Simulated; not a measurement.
# CsMg3: the effect of strain

Crystal: CsMg3.

```
Cs Mg
1.0
     3.60250    0.00000    0.00000
     0.00000    4.70473    0.00000
     0.00000    0.00000    8.43452
Cs Mg
1 3
Direct
  0.50000 0.00000 0.13759
  0.50000 0.50000 0.74904
  0.00000 0.50000 0.44918
  0.00000 0.00000 0.66419
```

The cell comes from a database or a generator and needn't be the stable form of this composition.

The cell isn't the ideal one: strained by -4 %.

Alike in all runs:

* Program: an electronic-structure code
* Task: single point
* Functional: PBE
* Potentials or basis: built-in PAW
* Cutoff: 420 eV (not typed: the program's choice for these potentials)
* k mesh: 5 × 5 × 3
* Occupations: fermi-dirac, width 0.05 eV
* Spin: no spin polarisation

| strain | pressure (GPa) | largest force (eV/Å) |
| --- | --- | --- |
| -0.04 | ? | ? |
| -0.02 | 0.5 | 0.11 |
| -0.01 | 0.2 | 0.10 |

What does the run with strain -0.04 give?

Pressure 1.3 GPa; largest force 0.20 eV/Å.

Timing: 3 timed runs behind this (PBE single point; inputs of 4 atoms) took 3.3 to 4.4 s of wall time each, on 2 threads of Arm Neoverse V2. The hosts were shared with other jobs. The program was a development build.
